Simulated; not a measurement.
The following input was run with an electronic-structure code.

```yaml
crystal:
  lattice:
    - [-3.32517715, 4.70487966, 3.33476985]
    - [3.32517715, -4.70487966, 3.33476985]
    - [3.32517715, 4.70487966, -3.33476985]
  atoms:
    - { symbol: Ca, position: [0.71607169, 0.46607169, 0.25] }
    - { symbol: Ca, position: [0.28392831, 0.53392831, 0.75] }
    - { symbol: Ca, position: [0.76731695, 0.0, 0.26731695] }
    - { symbol: Ca, position: [0.23268305, 0.5, 0.23268305] }
    - { symbol: Ca, position: [0.23268305, 0.0, 0.73268305] }
    - { symbol: Ca, position: [0.76731695, 0.5, 0.76731695] }
    - { symbol: Si, position: [0.75113949, 0.00113949, 0.75] }
    - { symbol: Si, position: [0.24886051, 0.99886051, 0.25] }
    - { symbol: O, position: [0.0, 0.5, 0.5] }
    - { symbol: O, position: [0.5, 0.5, 0.0] }
basis:
  ecutwfc: 420
kpoints:
  mp_grid: { grid: [8, 8, 8] }
hamiltonian:
  xc: pbe
scf:
  occupations: { method: gaussian, width: 0.01 }
output:
  forces: true
  stress: true
  eigenvalues: true
relax:
  adjacent_minimum: "off"
  f_tol: 0.005
  max_steps: 80
  cell: { stress_tol: 0.05 }
```

Run as
```bash
dft run input.yaml --threads 2 --pin off --max-ram 5120MiB --backend cpu --events-out ev --progress --plain --runs-dir out
```

The calculation used DFT PBE, scalar-relativistic, plane waves, PAW.

Part of what the program printed, abridged:

```
Pseudopotentials: kind: paw
Pseudopotential: Ca, paw, valence charge 10, recommended cutoff 420 eV (normal)
Pseudopotential: Si, paw, valence charge 4, recommended cutoff 420 eV (normal)
Pseudopotential: O, paw, valence charge 6, recommended cutoff 420 eV (normal)
Functional definition: PBE
Crystal: 10 atoms, lattice volume = 208.684 Å³
Basis set: ecut = 420 eV, 4031 PW (Γ), exchange–correlation on 90×90×90 points (8 copies of the dense FFT grid, shifted against one another)
Bands: 50, of which v1, the nominal top of the filled ones, is band 40 counted from 1 (39 counted from 0)
Symmetry: 8 space group operations
Space group: Imma (ITA 74), of the structure as read, at distance tolerance 5.9e-5 Å
k-points: 95 of 512
Initial density: superposition of atomic densities (neutral atoms: chi_scale 0, normalization atom), corrected by the library's trained network
Initial wavefunctions: pseudopotential atomic-orbital guess
Functional: x = pbe(κ = 0.804, μ = 0.21951497), c = pbe(β = 0.06672455)
SCF iter   1: F=—  HF=-13317.451489 eV  |F-HF|=—  |Δ(HF+E_count)|=         —  Δρ=9.02e-4  dr2=1.82e-3  ethr=1.77e-3  ⟨swp⟩=11.3  Hψ=24383  notcnv=0  defer=19
SCF iter   2: F=—  HF=-13317.454663 eV  |F-HF|=—  |Δ(HF+E_count)|=   3.17e-3  Δρ=5.42e-4  dr2=6.47e-4  ethr=2.27e-6  ⟨swp⟩=3.0  Hψ=12343  notcnv=0  defer=340
SCF iter   3: F=—  HF=-13317.454933 eV  |F-HF|=—  |Δ(HF+E_count)|=   2.70e-4  Δρ=1.75e-4  dr2=1.06e-4  ethr=8.09e-7  ⟨swp⟩=2.0  Hψ=6204  notcnv=0  defer=340
SCF iter   4: F=—  HF=-13317.454944 eV  |F-HF|=—  |Δ(HF+E_count)|=   1.09e-5  Δρ=6.67e-5  dr2=1.47e-5  ethr=1.33e-7  ⟨swp⟩=2.0  Hψ=5920  notcnv=0  defer=340
SCF iter   5: F=—  HF=-13317.454717 eV  |F-HF|=—  |Δ(HF+E_count)|=   2.27e-4  Δρ=7.37e-5  dr2=1.06e-5  ethr=1.84e-8  ⟨swp⟩=2.0  Hψ=5920  notcnv=0  defer=340
SCF iter   6: F=—  HF=-13317.454714 eV  |F-HF|=—  |Δ(HF+E_count)|=   2.24e-6  Δρ=8.27e-6  dr2=1.13e-7  ethr=1.33e-8  ⟨swp⟩=2.0  Hψ=5622  notcnv=0  defer=340
SCF iter   7: F=-13317.454715 eV  HF=-13317.454715 eV  |F-HF|=2.00e-9  |Δ(HF+E_count)|=   5.56e-8  Δρ=1.63e-6  dr2=4.86e-9  ethr=1.25e-10  ⟨swp⟩=10.4  Hψ=17956  notcnv=0
SCF 1 converged in 7 iterations: F = -13317.454715 eV  dr2 = 4.86e-9
relax step   1: F+E_penalty+E_count = -13317.45471453 eV  Δ(F+E_penalty+E_count) = +0.000e0 eV  max|allowed force component| = 2.814e-2 eV/Å  Δτ_max = 0.0000 Å  P = +0.440 GPa  Ω = 208.684 Å³  (7 SCF iters, dr2 threshold 1.00e-7 eV, accepted)
Crystal: 10 atoms, lattice volume = 210.593 Å³
Basis set: ecut = 420 eV, 4111 PW (Γ), exchange–correlation on 90×90×90 points (8 copies of the dense FFT grid, shifted against one another)
Initial density: handed on by an earlier stage of this run
Initial wavefunctions: those handed on with the density
SCF iter   1: F=—  HF=-13317.456432 eV  |F-HF|=—  |Δ(HF+E_count)|=         —  Δρ=4.93e-4  dr2=5.60e-4  ethr=6.57e-7  ⟨swp⟩=3.3  Hψ=23175  notcnv=0  defer=1
SCF iter   2: F=—  HF=-13317.456327 eV  |F-HF|=—  |Δ(HF+E_count)|=   1.05e-4  Δρ=2.76e-4  dr2=1.51e-4  ethr=6.57e-7  ⟨swp⟩=2.9  Hψ=8008  notcnv=0
SCF iter   3: F=—  HF=-13317.456087 eV  |F-HF|=—  |Δ(HF+E_count)|=   2.40e-4  Δρ=5.71e-5  dr2=7.83e-6  ethr=1.89e-7  ⟨swp⟩=2.5  Hψ=7665  notcnv=0
SCF iter   4: F=—  HF=-13317.456089 eV  |F-HF|=—  |Δ(HF+E_count)|=   1.82e-6  Δρ=5.10e-5  dr2=4.47e-6  ethr=9.79e-9  ⟨swp⟩=2.2  Hψ=6722  notcnv=0
SCF iter   5: F=-13317.456088 eV  HF=-13317.456088 eV  |F-HF|=6.73e-9  |Δ(HF+E_count)|=   7.84e-7  Δρ=1.00e-5  dr2=1.67e-7  ethr=6.48e-10  ⟨swp⟩=3.7  Hψ=16583  notcnv=0
SCF 2 converged in 5 iterations: F = -13317.456088 eV  dr2 = 1.67e-7
relax step   2: F+E_penalty+E_count = -13317.45608823 eV  Δ(F+E_penalty+E_count) = -1.374e-3 eV  max|allowed force component| = 2.726e-2 eV/Å  Δτ_max = 0.0093 Å  P = -0.121 GPa  Ω = 210.593 Å³  energy of the carried Pulay correction = -1.432e-3 eV  (5 SCF iters, dr2 threshold 5.18e-7 eV, accepted)
Crystal: 10 atoms, lattice volume = 210.446 Å³
SCF iter   1: F=—  HF=-13317.457920 eV  |F-HF|=—  |Δ(HF+E_count)|=         —  Δρ=7.28e-4  dr2=1.44e-3  ethr=1.33e-6  ⟨swp⟩=4.2  Hψ=23745  notcnv=0
SCF iter   2: F=—  HF=-13317.457587 eV  |F-HF|=—  |Δ(HF+E_count)|=   3.33e-4  Δρ=3.84e-4  dr2=3.42e-4  ethr=1.33e-6  ⟨swp⟩=2.0  Hψ=7733  notcnv=0
SCF iter   3: F=—  HF=-13317.457506 eV  |F-HF|=—  |Δ(HF+E_count)|=   8.12e-5  Δρ=1.35e-4  dr2=3.50e-5  ethr=4.28e-7  ⟨swp⟩=2.0  Hψ=7635  notcnv=0
SCF iter   4: F=—  HF=-13317.457277 eV  |F-HF|=—  |Δ(HF+E_count)|=   2.28e-4  Δρ=6.01e-5  dr2=6.38e-6  ethr=4.38e-8  ⟨swp⟩=2.0  Hψ=6002  notcnv=0
SCF iter   5: F=—  HF=-13317.457277 eV  |F-HF|=—  |Δ(HF+E_count)|=   8.15e-7  Δρ=1.32e-5  dr2=3.08e-7  ethr=7.97e-9  ⟨swp⟩=2.0  Hψ=5709  notcnv=0
SCF iter   6: F=-13317.457277 eV  HF=-13317.457277 eV  |F-HF|=5.61e-9  |Δ(HF+E_count)|=   1.33e-7  Δρ=1.97e-6  dr2=6.52e-9  ethr=5.81e-11  ⟨swp⟩=5.9  Hψ=17243  notcnv=0
SCF 3 converged in 6 iterations: F = -13317.457277 eV  dr2 = 6.52e-9
relax step   3: F+E_penalty+E_count = -13317.45727678 eV  Δ(F+E_penalty+E_count) = -1.189e-3 eV  max|allowed force component| = 3.333e-2 eV/Å  Δτ_max = 0.0196 Å  P = -0.066 GPa  Ω = 210.446 Å³  energy of the carried Pulay correction = -1.321e-3 eV  (6 SCF iters, dr2 threshold 4.65e-8 eV, accepted)
Crystal: 10 atoms, lattice volume = 210.137 Å³
Basis set: ecut = 420 eV, 4095 PW (Γ), exchange–correlation on 90×90×90 points (8 copies of the dense FFT grid, shifted against one another)
SCF iter   1: F=—  HF=-13317.462582 eV  |F-HF|=—  |Δ(HF+E_count)|=         —  Δρ=1.99e-3  dr2=1.19e-2  ethr=1.51e-5  ⟨swp⟩=3.7  Hψ=21272  notcnv=0
SCF iter   2: F=—  HF=-13317.459953 eV  |F-HF|=—  |Δ(HF+E_count)|=   2.63e-3  Δρ=1.06e-3  dr2=2.97e-3  ethr=1.48e-5  ⟨swp⟩=3.0  Hψ=8815  notcnv=0
SCF iter   3: F=—  HF=-13317.459231 eV  |F-HF|=—  |Δ(HF+E_count)|=   7.22e-4  Δρ=4.38e-4  dr2=3.66e-4  ethr=3.71e-6  ⟨swp⟩=2.8  Hψ=8711  notcnv=0
SCF iter   4: F=—  HF=-13317.459165 eV  |F-HF|=—  |Δ(HF+E_count)|=   6.56e-5  Δρ=1.53e-4  dr2=4.14e-5  ethr=4.58e-7  ⟨swp⟩=2.0  Hψ=5976  notcnv=0
SCF iter   5: F=—  HF=-13317.458935 eV  |F-HF|=—  |Δ(HF+E_count)|=   2.31e-4  Δρ=3.54e-5  dr2=2.04e-6  ethr=5.18e-8  ⟨swp⟩=2.0  Hψ=5759  notcnv=0
SCF iter   6: F=-13317.458936 eV  HF=-13317.458936 eV  |F-HF|=4.22e-8  |Δ(HF+E_count)|=   1.05e-6  Δρ=5.20e-6  dr2=4.50e-8  ethr=8.68e-11  ⟨swp⟩=3.9  Hψ=19801  notcnv=0
SCF 4 converged in 6 iterations: F = -13317.458936 eV  dr2 = 4.50e-8
relax step   4: F+E_penalty+E_count = -13317.45893568 eV  Δ(F+E_penalty+E_count) = -1.659e-3 eV  max|allowed force component| = 2.617e-2 eV/Å  Δτ_max = 0.0365 Å  P = +0.069 GPa  Ω = 210.137 Å³  energy of the carried Pulay correction = -1.090e-3 eV  (6 SCF iters, dr2 threshold 6.94e-8 eV, accepted)
Crystal: 10 atoms, lattice volume = 210.335 Å³
SCF iter   1: F=—  HF=-13317.459458 eV  |F-HF|=—  |Δ(HF+E_count)|=         —  Δρ=3.16e-4  dr2=6.41e-4  ethr=7.69e-7  ⟨swp⟩=3.1  Hψ=20806  notcnv=0
SCF iter   2: F=—  HF=-13317.459331 eV  |F-HF|=—  |Δ(HF+E_count)|=   1.27e-4  Δρ=1.69e-4  dr2=1.54e-4  ethr=7.69e-7  ⟨swp⟩=2.0  Hψ=5286  notcnv=0
SCF iter   3: F=—  HF=-13317.459289 eV  |F-HF|=—  |Δ(HF+E_count)|=   4.20e-5  Δρ=1.12e-4  dr2=2.59e-5  ethr=1.92e-7  ⟨swp⟩=2.0  Hψ=5919  notcnv=0
SCF iter   4: F=—  HF=-13317.459069 eV  |F-HF|=—  |Δ(HF+E_count)|=   2.20e-4  Δρ=2.30e-5  dr2=1.49e-6  ethr=3.24e-8  ⟨swp⟩=2.0  Hψ=5982  notcnv=0
SCF iter   5: F=—  HF=-13317.459069 eV  |F-HF|=—  |Δ(HF+E_count)|=   3.58e-7  Δρ=6.85e-6  dr2=1.02e-7  ethr=1.86e-9  ⟨swp⟩=2.0  Hψ=7964  notcnv=0
SCF iter   6: F=-13317.459069 eV  HF=-13317.459069 eV  |F-HF|=6.37e-10  |Δ(HF+E_count)|=   1.69e-8  Δρ=1.80e-6  dr2=5.31e-9  ethr=5.35e-11  ⟨swp⟩=4.9  Hψ=15172  notcnv=0
SCF 5 converged in 6 iterations: F = -13317.459069 eV  dr2 = 5.31e-9
relax step   5: F+E_penalty+E_count = -13317.45906905 eV  Δ(F+E_penalty+E_count) = -1.334e-4 eV  max|allowed force component| = 3.263e-3 eV/Å  Δτ_max = 0.0063 Å  P = +0.005 GPa  Ω = 210.335 Å³  energy of the carried Pulay correction = -1.239e-3 eV  (6 SCF iters, dr2 threshold 4.28e-8 eV, accepted)
Initial wavefunctions: pseudopotential atomic-orbital guess (no wavefunctions were taken with the density)
SCF iter   1: F=—  HF=-13317.460608 eV  |F-HF|=—  |Δ(HF+E_count)|=         —  Δρ=4.75e-5  dr2=3.94e-7  ethr=5.62e-7  ⟨swp⟩=4.0  Hψ=36166  notcnv=0
SCF iter   2: F=—  HF=-13317.460401 eV  |F-HF|=—  |Δ(HF+E_count)|=   2.06e-4  Δρ=2.37e-5  dr2=1.45e-7  ethr=4.92e-10  ⟨swp⟩=2.3  Hψ=8580  notcnv=0
SCF iter   3: F=—  HF=-13317.460407 eV  |F-HF|=—  |Δ(HF+E_count)|=   5.23e-6  Δρ=1.06e-5  dr2=1.72e-8  ethr=1.82e-10  ⟨swp⟩=2.0  Hψ=5698  notcnv=0
SCF iter   4: F=—  HF=-13317.460408 eV  |F-HF|=—  |Δ(HF+E_count)|=   1.22e-6  Δρ=3.79e-7  dr2=1.71e-10  ethr=2.15e-11  ⟨swp⟩=2.1  Hψ=7814  notcnv=0
SCF iter   5: F=-13317.460408 eV  HF=-13317.460408 eV  |F-HF|=4.91e-11  |Δ(HF+E_count)|=  5.24e-10  Δρ=1.25e-7  dr2=2.55e-11  ethr=1.00e-12  ⟨swp⟩=4.3  Hψ=14173  notcnv=0
SCF 6 converged in 5 iterations: F = -13317.460408 eV  dr2 = 2.55e-11
SCF converged after 5 iterations
Free energy (F): -13317.460408 eV
Harris-Foulkes:  -13317.460408 eV  (|F-HF|=4.91e-11)
Internal energy: -13317.460408 eV  (E = F + TS)
E sigma→0 (E₀):  -13317.460408 eV
Fermi energy:    8.393789 eV
--- Per-component energies (eV) ---
  E_band       = -798.512873
  E_kinetic    = 2104.048003
  E_local      = -5526.401884  (includes V_loc(G=0)·N_el)
  E_nonlocal   = 528.416295
  E_hartree    = 1936.660394
  E_xc         = -1085.736266
  E_vxc        = -1314.870224  (∫ρ·V_xc dr)
  E_paw        = -6491.286331  (= ΣΔE_a)
  E_vpaw       = -463.030599  (= ΣTr[D̂ρ^β])
  E_aug_tail   = 0.004834  (compensation charges beyond the density's cutoff)
  E_ewald      = -4783.165452
  E_smearing   =  0.000000  (= −TS)
--- Forces (eV/Å), atoms counted from 1 ---
  atom   1  Ca     0.00000000     0.00000000     0.00153274
  atom   2  Ca     0.00000000     0.00000000    -0.00153274
  atom   3  Ca     0.00000000    -0.00029323     0.00000000
  atom   4  Ca     0.00000000     0.00029323     0.00000000
  atom   5  Ca     0.00000000     0.00029323     0.00000000
  atom   6  Ca     0.00000000    -0.00029323     0.00000000
  atom   7  Si     0.00000000     0.00000000     0.00324915
  atom   8  Si     0.00000000     0.00000000    -0.00324915
  atom   9  O      0.00000000     0.00000000     0.00000000
  atom  10  O      0.00000000     0.00000000     0.00000000
--- Stress (GPa, compression-positive) ---
       -0.004384       0.000000       0.000000
        0.000000       0.021388       0.000000
        0.000000       0.000000       0.031123
  P = ⅓ Tr σ = 0.0160 GPa (0.160 kbar)
--- Band table (eV; the first three rows and the last of 95) ---
  k-point 0: bands = ["-32.8223", "-32.7559", "-32.7514", "-32.7403", "-32.7203", "-32.7116", "-14.7807", "-14.0831", "-14.0617", "-14.0548", "-14.0027", "-14.0007", "-13.9952", "-13.7789", "-13.7722", "-13.7580", "-13.6531", "-13.6381", "-13.6367", "-13.6340", "-13.6290", "-13.6289", "-13.6247", "-13.6218", "-10.5007", "-9.3980", "1.0539", "1.9357", "3.0245", "3.0515", "3.0584", "4.2824", "4.2927", "4.3064", "6.9452", "6.9500", "6.9595", "8.2785", "8.3124", "8.3279", "8.4598", "8.4609", "9.2995", "9.3352", "9.3904", "9.5128", "9.5157", "9.5414", "10.3376", "11.3545"]
  k-point 1: bands = ["-32.8195", "-32.7546", "-32.7532", "-32.7401", "-32.7216", "-32.7129", "-14.7521", "-14.0753", "-14.0679", "-14.0472", "-13.9957", "-13.9906", "-13.9888", "-13.7815", "-13.7707", "-13.7641", "-13.6783", "-13.6460", "-13.6448", "-13.6443", "-13.6385", "-13.6328", "-13.6302", "-13.6266", "-10.4490", "-9.4341", "1.1031", "1.9346", "3.0696", "3.0905", "3.0984", "4.2326", "4.2522", "4.2574", "6.8500", "6.9248", "6.9317", "7.8502", "7.8881", "7.9028", "8.8743", "8.9005", "9.4202", "9.4751", "9.5667", "9.6265", "9.6571", "9.6681", "10.7035", "11.2989"]
  k-point 2: bands = ["-32.8115", "-32.7600", "-32.7508", "-32.7379", "-32.7255", "-32.7163", "-14.6697", "-14.1344", "-14.0254", "-14.0148", "-13.9776", "-13.9682", "-13.9623", "-13.7994", "-13.7820", "-13.7571", "-13.7569", "-13.6908", "-13.6829", "-13.6616", "-13.6418", "-13.6374", "-13.6329", "-13.6300", "-10.3085", "-9.5384", "1.2407", "1.9079", "3.1996", "3.2106", "3.2219", "4.0875", "4.1010", "4.1506", "6.6256", "6.8865", "6.8951", "7.2039", "7.4742", "7.4949", "9.2224", "9.2816", "9.7284", "9.8680", "9.9056", "9.9180", "9.9799", "10.0038", "11.1465", "11.2245"]
  k-point 94: bands = ["-32.7908", "-32.7567", "-32.7521", "-32.7417", "-32.7416", "-32.7196", "-14.4757", "-14.0915", "-14.0089", "-14.0084", "-13.9743", "-13.8773", "-13.8474", "-13.8213", "-13.8149", "-13.8041", "-13.7988", "-13.7969", "-13.7952", "-13.7824", "-13.6834", "-13.6725", "-13.6369", "-13.6251", "-10.0715", "-9.6998", "1.5549", "1.9481", "3.0933", "3.1356", "3.4903", "4.0404", "4.1781", "4.1943", "5.3981", "6.2961", "6.3197", "7.4767", "7.4897", "7.5137", "9.5783", "9.8004", "9.9367", "10.2675", "10.4386", "10.5638", "10.9851", "11.0861", "11.2376", "11.3631"]
--- Relaxed structure (5 steps of the walk, 5 accepted, 1 SCFs on fresh bases) ---
  F+E_penalty+E_count = -13317.46040785 eV   max|allowed force component| = 3.249e-3 eV/Å   (the final SCF, on the basis selected at the relaxed cell)
  cell:  # Å, volume = 210.3351 Å³
    - [-3.33295356, 4.71390329, 3.34689265]
    - [3.33295356, -4.71390329, 3.34689265]
    - [3.33295356, 4.71390329, -3.34689265]
  atoms:
    - { symbol: Ca, position: [0.70686070, 0.45686070, 0.25] }
    - { symbol: Ca, position: [0.29313929, 0.54313929, 0.75] }
    - { symbol: Ca, position: [0.77206350, 0.0, 0.27206350] }
    - { symbol: Ca, position: [0.22793649, 0.5, 0.22793649] }
    - { symbol: Ca, position: [0.22793649, 0.0, 0.72793649] }
    - { symbol: Ca, position: [0.77206350, 0.5, 0.77206350] }
    - { symbol: Si, position: [0.75125769, 0.00125769, 0.75] }
    - { symbol: Si, position: [0.24874230, 0.99874230, 0.25000000] }
    - { symbol: O, position: [0.0, 0.5, 0.5] }
    - { symbol: O, position: [0.5, 0.5, 0.0] }
```

The relaxation met its thresholds.

Time: 3 min on 2 threads of Arm Neoverse V1, with other jobs on the host, peak memory 0.97 GiB.